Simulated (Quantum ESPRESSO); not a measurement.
# KMnF3 (Pm-3m) in Quantum ESPRESSO: single point with PBE+U

Aim: the single point of KMnF3 with PBE+U.

Everything below comes from runs of Quantum ESPRESSO 7.5. Logs are shortened: lines on timing, memory, paths and dates and some standing lists are left out, and cuts for length are marked.

## (1) The crystal as given

It takes space group Pm-3m (No. 221, cubic). Conventional cell: a = 4.189 Å, b = 4.189 Å, c = 4.189 Å, α = 90.00°, β = 90.00°, γ = 90.00°. Mn (site symmetry m-3m) is surrounded by 6 F at 2.09 Å. Around K (site symmetry m-3m) lie 12 F at 2.96 Å. Around F (site symmetry 4/mmm) lie 2 Mn at 2.09 Å.

## (2) Single point, PBE+U

Input file pw.in:

```
&CONTROL
  calculation = 'scf'
  prefix = 'pwscf'
  outdir = './tmp'
  pseudo_dir = './pseudo'
  tprnfor = .true.
  tstress = .true.
  disk_io = 'low'
/
&SYSTEM
  ibrav = 0
  nat = 5
  ntyp = 3
  ecutwfc = 65
  ecutrho = 780
  nbnd = 34
  occupations = 'smearing'
  smearing = 'fd'
  degauss = 0.00367493
/
&ELECTRONS
  conv_thr = 1d-09
  electron_maxstep = 120
  mixing_beta = 0.3
/
ATOMIC_SPECIES
Mn    54.9380 mn_pbe_v1.5.uspp.F.UPF
K     39.0983 K.pbe-spn-kjpaw_psl.1.0.0.UPF
F     18.9984 f_pbe_v1.4.uspp.F.UPF
CELL_PARAMETERS angstrom
   4.1893000000    0.0000000000    0.0000000000
   0.0000000000    4.1893000000    0.0000000000
   0.0000000000    0.0000000000    4.1893000000
ATOMIC_POSITIONS angstrom
Mn     0.0000000000    0.0000000000    0.0000000000
K      2.0946500000    2.0946500000    2.0946500000
F      0.0000000000    0.0000000000    2.0946500000
F      0.0000000000    2.0946500000    0.0000000000
F      2.0946500000    0.0000000000    0.0000000000
K_POINTS automatic
3 3 3 0 0 0
HUBBARD {ortho-atomic}
U Mn-3d 6.2
```

Input file pp_density.in:

```
&INPUTPP
  prefix = 'pwscf'
  outdir = './tmp'
  filplot = 'density.dat'
  plot_num = 0
/
&PLOT
  nfile = 1
  filepp(1) = 'density.dat'
  iflag = 3
  output_format = 6
  fileout = 'density.cube'
/
```

Input file pp_potential.in:

```
&INPUTPP
  prefix = 'pwscf'
  outdir = './tmp'
  filplot = 'potential.dat'
  plot_num = 11
/
&PLOT
  nfile = 1
  filepp(1) = 'potential.dat'
  iflag = 3
  output_format = 6
  fileout = 'potential.cube'
/
```

Potentials or basis: SSSP 1.3 efficiency PBE.

Started as:

```console
$ OMP_NUM_THREADS=1 mpirun -n 2 pw.x -nk 2 -in pw.in > pw.out
$ OMP_NUM_THREADS=1 mpirun -n 1 pp.x -in pp_density.in > pp_density.out
$ OMP_NUM_THREADS=1 mpirun -n 1 pp.x -in pp_potential.in > pp_potential.out
```

pw.out:

```text
This program is part of the open-source Quantum ESPRESSO suite
     for quantum simulation of materials; please cite
         "P. Giannozzi et al., J. Phys.:Condens. Matter 21 395502 (2009);
         "P. Giannozzi et al., J. Phys.:Condens. Matter 29 465901 (2017);
         "P. Giannozzi et al., J. Chem. Phys. 152 154105 (2020);
     in publications or presentations arising from this work. More details at

     file K.pbe-spn-kjpaw_psl.1.0.0.UPF: wavefunction(s)  3S renormalized
     Message from routine setup:
     using ibrav=0 with symmetry is DISCOURAGED, use correct ibrav instead
[... 6 lines left out ...]
     --------------------
     sticks:   dense  smooth     PW     G-vecs:    dense   smooth      PW
     Sum        3893    1305    357               182771    35033    5185

     Using Slab Decomposition

     bravais-lattice index     =            0
     lattice parameter (alat)  =       7.9166  a.u.
     unit-cell volume          =     496.1591 (a.u.)^3
     number of atoms/cell      =            5
     number of atomic types    =            3
     number of electrons       =        45.00
     number of Kohn-Sham states=           34
     kinetic-energy cutoff     =      65.0000  Ry
     charge density cutoff     =     780.0000  Ry
     scf convergence threshold =      1.0E-09
     mixing beta               =       0.3000
     number of iterations used =            8  plain     mixing
     Exchange-correlation=  SLA  PW   PBX  PBC
                           (   1   4   3   4   0   0   0)
     Hubbard projectors: ortho-atomic
     Hubbard parameters of DFT+U (Dudarev formulation) in eV:
     U(Mn-3d) =  6.2000

     Internal variables: lda_plus_u =T, lda_plus_u_kind = 0

     Internal variables: orbital_resolved =F, hub_pot_fix =F, apply_U = F

     celldm(1)=   7.916630  celldm(2)=   0.000000  celldm(3)=   0.000000
     celldm(4)=   0.000000  celldm(5)=   0.000000  celldm(6)=   0.000000

     crystal axes: (cart. coord. in units of alat)
               a(1) = (   1.000000   0.000000   0.000000 )
               a(2) = (   0.000000   1.000000   0.000000 )
               a(3) = (   0.000000   0.000000   1.000000 )

     reciprocal axes: (cart. coord. in units 2 pi/alat)
               b(1) = (  1.000000  0.000000  0.000000 )
               b(2) = (  0.000000  1.000000  0.000000 )
               b(3) = (  0.000000  0.000000  1.000000 )

     PseudoPot. # 1 for Mn read from file:
     mn_pbe_v1.5.uspp.F.UPF
     Pseudo is Ultrasoft + core correction, Zval = 15.0
     Generated by new atomic code, or converted to UPF format
     Using radial grid of  859 points,  6 beta functions with:
                l(1) =   0
                l(2) =   0
                l(3) =   1
                l(4) =   1
                l(5) =   2
                l(6) =   2
     Q(r) pseudized with  8 coefficients,  rinner =    0.950   0.950   0.950
                                                       0.950   0.950

     PseudoPot. # 2 for K  read from file:
     K.pbe-spn-kjpaw_psl.1.0.0.UPF
     Pseudo is Projector augmented-wave + core cor, Zval =  9.0
     Generated using "atomic" code by A. Dal Corso  v.5.1
     Shape of augmentation charge: PSQ
     Using radial grid of 1165 points,  6 beta functions with:
                l(1) =   0
                l(2) =   0
                l(3) =   1
                l(4) =   1
                l(5) =   2
                l(6) =   2
     Q(r) pseudized with 0 coefficients

     PseudoPot. # 3 for F  read from file:
     f_pbe_v1.4.uspp.F.UPF
     Pseudo is Ultrasoft, Zval =  7.0
     Generated by new atomic code, or converted to UPF format
     Using radial grid of  799 points,  4 beta functions with:
                l(1) =   0
                l(2) =   0
                l(3) =   1
                l(4) =   1
     Q(r) pseudized with  8 coefficients,  rinner =    0.950   0.950   0.950

     atomic species   valence    mass     pseudopotential
     Mn               15.00    54.93800     Mn( 1.00)
     K                 9.00    39.09830     K ( 1.00)
     F                 7.00    18.99840     F ( 1.00)

     48 Sym. Ops., with inversion, found

   Cartesian axes

     site n.     atom                  positions (alat units)
         1        Mn     tau(   1) = (   0.0000000   0.0000000   0.0000000  )
         2        K      tau(   2) = (   0.5000000   0.5000000   0.5000000  )
         3        F      tau(   3) = (   0.0000000   0.0000000   0.5000000  )
         4        F      tau(   4) = (   0.0000000   0.5000000   0.0000000  )
         5        F      tau(   5) = (   0.5000000   0.0000000   0.0000000  )

     number of k points=     4  Fermi-Dirac smearing, width (Ry)=  0.0037
                       cart. coord. in units 2pi/alat
        k(    1) = (   0.0000000   0.0000000   0.0000000), wk =   0.0740741
        k(    2) = (   0.0000000   0.0000000   0.3333333), wk =   0.4444444
        k(    3) = (   0.0000000   0.3333333   0.3333333), wk =   0.8888889
        k(    4) = (   0.3333333   0.3333333   0.3333333), wk =   0.5925926

     Dense  grid:   182771 G-vectors     FFT dimensions: (  72,  72,  72)

     Smooth grid:    35033 G-vectors     FFT dimensions: (  45,  45,  45)

     Check: negative core charge=   -0.000007

     Initial potential from superposition of free atoms

     starting charge      44.4811, renormalised to      45.0000

     STARTING HUBBARD OCCUPATIONS:

     =================== HUBBARD OCCUPATIONS ===================
     ------------------------ ATOM    1 ------------------------
     Tr[ns(  1)] =   5.00000
     eigenvalues:
       0.500  0.500  0.500  0.500  0.500
     eigenvectors (columns):
       1.000  0.000  0.000  0.000  0.000
       0.000  1.000  0.000  0.000  0.000
       0.000  0.000  1.000  0.000  0.000
       0.000  0.000  0.000  1.000  0.000
       0.000  0.000  0.000  0.000  1.000
     occupation matrix ns (before diag.):
       0.500  0.000  0.000  0.000  0.000
       0.000  0.500  0.000  0.000  0.000
       0.000  0.000  0.500  0.000  0.000
       0.000  0.000  0.000  0.500  0.000
       0.000  0.000  0.000  0.000  0.500

     Number of occupied Hubbard levels =    5.0000

     Atomic wfc used for Hubbard projectors are orthogonalized

     Starting wfcs are   33 randomized atomic wfcs +    1 random wfcs
     Checking if some PAW data can be deallocated...

     Self-consistent Calculation

     iteration #  1     ecut=    65.00 Ry     beta= 0.30
     Davidson diagonalization with overlap
     ethr =  1.00E-02,  avg # of iterations =  6.2

     =================== HUBBARD OCCUPATIONS ===================
     ------------------------ ATOM    1 ------------------------
     Tr[ns(  1)] =   5.33856
     eigenvalues:
       0.089  0.089  0.831  0.831  0.831
     eigenvectors (columns):
      -0.406  0.914 -0.000 -0.000  0.000
      -0.000  0.000  0.280 -0.613 -0.739
      -0.000 -0.000  0.386 -0.633  0.672
       0.914  0.406  0.000  0.000 -0.000
       0.000 -0.000 -0.879 -0.473  0.059
     occupation matrix ns (before diag.):
       0.089 -0.000  0.000  0.000  0.000
      -0.000  0.831 -0.000  0.000  0.000
       0.000 -0.000  0.831  0.000  0.000
       0.000  0.000  0.000  0.089 -0.000
       0.000  0.000  0.000 -0.000  0.831

     Number of occupied Hubbard levels =    5.3386

     Threshold (ethr) on eigenvalues was too large:
     Diagonalizing with lowered threshold

     Davidson diagonalization with overlap
     ethr =  8.98E-04,  avg # of iterations =  2.2

     total energy              =    -469.99402006 Ry
     estimated scf accuracy    <       0.42313189 Ry

     iteration #  2     ecut=    65.00 Ry     beta= 0.30
     Davidson diagonalization with overlap
     ethr =  9.40E-04,  avg # of iterations =  2.0

     total energy              =    -470.06632414 Ry
     estimated scf accuracy    <       0.06679181 Ry

     iteration #  3     ecut=    65.00 Ry     beta= 0.30
     Davidson diagonalization with overlap
     ethr =  1.48E-04,  avg # of iterations =  2.0

     total energy              =    -470.06715619 Ry
     estimated scf accuracy    <       0.02989624 Ry

     iteration #  4     ecut=    65.00 Ry     beta= 0.30
     Davidson diagonalization with overlap
     ethr =  6.64E-05,  avg # of iterations =  2.5

     total energy              =    -470.06836417 Ry
     estimated scf accuracy    <       0.00279855 Ry

     iteration #  5     ecut=    65.00 Ry     beta= 0.30
     Davidson diagonalization with overlap
     ethr =  6.22E-06,  avg # of iterations =  6.0

     total energy              =    -470.06844015 Ry
     estimated scf accuracy    <       0.00049670 Ry

     iteration #  6     ecut=    65.00 Ry     beta= 0.30
     Davidson diagonalization with overlap
     ethr =  1.10E-06,  avg # of iterations =  3.0

     total energy              =    -470.06858757 Ry
     estimated scf accuracy    <       0.00009381 Ry

     iteration #  7     ecut=    65.00 Ry     beta= 0.30
     Davidson diagonalization with overlap
     ethr =  2.08E-07,  avg # of iterations =  1.5

     total energy              =    -470.06856682 Ry
     estimated scf accuracy    <       0.00004552 Ry

     iteration #  8     ecut=    65.00 Ry     beta= 0.30
     Davidson diagonalization with overlap
     ethr =  1.01E-07,  avg # of iterations =  4.8

     total energy              =    -470.06858205 Ry
     estimated scf accuracy    <       0.00002501 Ry

     iteration #  9     ecut=    65.00 Ry     beta= 0.30
     Davidson diagonalization with overlap
     ethr =  5.56E-08,  avg # of iterations =  2.8

     total energy              =    -470.06858713 Ry
     estimated scf accuracy    <       0.00000049 Ry

     iteration # 10     ecut=    65.00 Ry     beta= 0.30
     Davidson diagonalization with overlap
     ethr =  1.10E-09,  avg # of iterations =  2.5

     total energy              =    -470.06858758 Ry
     estimated scf accuracy    <       0.00000002 Ry

     iteration # 11     ecut=    65.00 Ry     beta= 0.30
     Davidson diagonalization with overlap
     ethr =  5.41E-11,  avg # of iterations =  3.2

     total energy              =    -470.06858776 Ry
     estimated scf accuracy    <          5.1E-09 Ry

     iteration # 12     ecut=    65.00 Ry     beta= 0.30
     Davidson diagonalization with overlap
     ethr =  1.12E-11,  avg # of iterations =  2.8

     End of self-consistent calculation

     =================== HUBBARD OCCUPATIONS ===================
     ------------------------ ATOM    1 ------------------------
     Tr[ns(  1)] =   5.47135
     eigenvalues:
       0.079  0.079  0.859  0.859  0.859
     eigenvectors (columns):
      -1.000 -0.014 -0.000 -0.000  0.000
      -0.000 -0.000  0.296 -0.613 -0.732
       0.000 -0.000  0.404 -0.614  0.678
      -0.014  1.000  0.000  0.000 -0.000
       0.000  0.000 -0.865 -0.497  0.066
     occupation matrix ns (before diag.):
       0.079 -0.000  0.000  0.000  0.000
      -0.000  0.859 -0.000  0.000  0.000
       0.000 -0.000  0.859  0.000  0.000
       0.000  0.000  0.000  0.079 -0.000
       0.000  0.000  0.000 -0.000  0.859

     Number of occupied Hubbard levels =    5.4714

          k = 0.0000 0.0000 0.0000 (  4385 PWs)   bands (ev):

   -72.2864 -41.0734 -41.0734 -41.0734 -23.2876 -17.3373 -16.8600 -16.8600
    -6.7604  -6.7604  -6.7604   0.4264   0.4264   0.4264   1.9536   1.9536
     1.9536   2.1060   2.1060   2.1060   4.1160   4.1160   4.1160   8.9754
     9.6045   9.6045  12.6051  12.6051  14.9011  14.9011  14.9011  15.6184
    17.9753  17.9753

          k = 0.0000 0.0000 0.3333 (  4372 PWs)   bands (ev):

   -72.2863 -41.0759 -41.0733 -41.0733 -23.2785 -17.2487 -16.9408 -16.8572
    -6.7710  -6.7421  -6.7421   0.2329   0.5137   0.5137   1.4757   1.4762
     1.4762   1.8274   2.0040   2.0040   4.1328   4.6883   4.6883   9.6118
     9.7898  10.8124  12.9251  13.1892  14.7812  14.7812  14.9615  15.5351
    17.8761  18.8326

          k = 0.0000 0.3333 0.3333 (  4390 PWs)   bands (ev):

   -72.2863 -41.0758 -41.0758 -41.0732 -23.2719 -17.1524 -16.9562 -16.9099
    -6.8022  -6.7788  -6.7218  -0.1983   0.5368   0.6406   0.7322   1.3611
     1.5074   1.6799   1.7868   2.2778   4.6859   4.7020   4.9904   9.7285
    10.5778  11.7194  13.3578  13.8434  14.3124  14.9189  15.0623  16.1064
    16.4253  18.1901

          k = 0.3333 0.3333 0.3333 (  4374 PWs)   bands (ev):

   -72.2863 -41.0757 -41.0757 -41.0757 -23.2656 -17.0774 -16.9492 -16.9492
    -6.8315  -6.8315  -6.7876  -0.5893   0.5807   0.6847   0.6847   0.8344
     0.8344   2.2292   2.2292   2.3175   4.9784   5.0094   5.0094  10.5675
    10.5675  12.1605  13.3610  13.3610  14.8429  14.8985  14.8985  16.3018
    17.1460  17.4851

     the Fermi energy is     5.0224 ev

!    total energy              =    -470.06858792 Ry
     estimated scf accuracy    <          2.1E-10 Ry
     smearing contrib. (-TS)   =      -0.00650592 Ry
     internal energy E=F+TS    =    -470.06208199 Ry

     The total energy is F=E-TS. E is the sum of the following terms:
     one-electron contribution =    -245.96531945 Ry
     hartree contribution      =     143.78093377 Ry
     xc contribution           =     -65.90538326 Ry
     ewald contribution        =    -246.78561166 Ry
     Hubbard energy            =       0.23138389 Ry
     one-center paw contrib.   =     -55.41808529 Ry

     convergence has been achieved in  12 iterations

     Forces acting on atoms (cartesian axes, Ry/au):

     atom    1 type  1   force =     0.00000000    0.00000000    0.00000000
     atom    2 type  2   force =     0.00000000    0.00000000    0.00000000
     atom    3 type  3   force =     0.00000000    0.00000000    0.00000000
     atom    4 type  3   force =     0.00000000    0.00000000    0.00000000
     atom    5 type  3   force =     0.00000000    0.00000000    0.00000000

     Total force =     0.000000     Total SCF correction =     0.000000

     Computing stress (Cartesian axis) and pressure

          total   stress  (Ry/bohr**3)                   (kbar)     P=      -48.91
  -0.00033248   0.00000000   0.00000000          -48.91        0.00        0.00
   0.00000000  -0.00033248   0.00000000            0.00      -48.91        0.00
   0.00000000   0.00000000  -0.00033248            0.00        0.00      -48.91

=------------------------------------------------------------------------------=
   JOB DONE.
=------------------------------------------------------------------------------=
```

Run time: 1.8 min. Hardware: 2 MPI ranks of Intel Xeon at 2.50GHz (Skylake/Cascade Lake), shared host; peak memory 0.84 GiB.

What came out:

- Free energy: -6395.6090 eV
- Pressure: -4.9 GPa
- Band gap on the k mesh: none (metal or under the smearing width)

Levels at points of the mesh, in eV from the Fermi level:
```csv
k point,band 20,band 21,band 22,band 23,band 24,band 25,band 26,band 27
"(0.00, 0.00, 0.00)",-2.92,-0.91,-0.91,-0.91,3.95,4.58,4.58,7.58
```

Eigenvalues of the final occupation matrices:
| site | spin | trace | eigenvalues |
| --- | --- | --- | --- |
| Mn 1 3d | each | 2.74 | 0.08 0.08 0.86 0.86 0.86 |

Caveat: the k mesh is coarse (spacing up to 0.50 Å⁻¹), so the values aren't converged; an odd number of electrons without spin polarisation forces a metal; a magnetic or distorted state may lie lower; the run has no spin polarisation; U without spin polarisation on a metal has little footing.
